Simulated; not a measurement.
Sn2Pt:

```
Pt Sn
1.0
     0.00000    3.21250    3.21250
     3.21250    0.00000    3.21250
     3.21250    3.21250    0.00000
Pt Sn
1 2
Direct
  0.00000 0.00000 0.00000
  0.75000 0.75000 0.75000
  0.25000 0.25000 0.25000
```

```yaml
Program: an electronic-structure code
Task: relaxation of cell and atoms
Functional: revPBE
Potentials_or_basis: built-in PAW
Cutoff: "420 eV (not typed: the program's choice for these potentials)"
k_mesh: 7 × 7 × 7
Occupations: fermi-dirac, width 0.05 eV
Spin: no spin polarisation
```

At the start: volume 22.10 Å³/atom.

Task: How do energy, volume and symmetry change on relaxing?

Result: It ends after 7 steps and the volume is 23.82 Å³/atom (+7.8 %); space group Fm-3m (No. 225, to 0.05 Å).

The path:
```tsv
step	energy change (eV)	largest force (eV/Å)	volume (Å³)
1	0.0000	0.0000	66.31
2	-0.0354	0.0000	76.48
3	-0.1160	0.0000	72.38
4	-0.1194	0.0000	71.51
5	-0.1218	0.0000	71.51
6	-0.1218	0.0000	71.47
7	-0.1218	0.0000	71.47
```

Final structure:
```cif
data_structure
_symmetry_space_group_name_H-M 'P 1'
_symmetry_Int_Tables_number 1
_cell_length_a 4.6582
_cell_length_b 4.6582
_cell_length_c 4.6582
_cell_angle_alpha 60.000
_cell_angle_beta 60.000
_cell_angle_gamma 60.000
_cell_volume 71.47
loop_
_atom_site_label
_atom_site_type_symbol
_atom_site_fract_x
_atom_site_fract_y
_atom_site_fract_z
_atom_site_occupancy
Pt1 Pt 0.00000 0.00000 0.00000 1
Sn1 Sn 0.75000 0.75000 0.75000 1
Sn2 Sn 0.25000 0.25000 0.25000 1
```

Caveat: the plane-wave basis is chosen anew once the cell has moved, so the energies of steps on either side of that aren't comparable; the PAW data sets come from PBE, with cores solved anew for the run's functional, which leaves a small shift of forces and pressure.

A run of the revPBE cell relaxation behind this (3 atoms in its input) took 11 s of wall time on one thread of Intel Xeon at 2.3 GHz, with a peak memory of 0.4 GiB. Command: `dft run input.yaml --threads 1 --pin off --max-ram 3584MiB --backend cpu --events-out ev --progress --plain --runs-dir out`. The host was shared, and the program was a development build.
